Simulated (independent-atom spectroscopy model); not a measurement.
# KTiPSe₅: ion backscattering

Material: KTiPSe₅, density 3.691 g/cm³ (from a DFT-relaxed cell). Simulated ion backscattering from a thin film (Rutherford cross sections with L'Ecuyer screening, mean atomic weights, no energy loss or resonances); ideal resolution, and atoms about as light as the ion give no peak.

Conditions: 2 MeV ⁴He ions, scattering angle 170°.

```tsv
energy (keV)	assignment	relative intensity	kinematic factor	cross section (b/sr)
1194	P	3.8	0.5970	0.286
1330	K	6.2	0.6651	0.464
1434	Ti	8.3	0.7170	0.626
1635	Se	100.0	0.8176	1.50
```
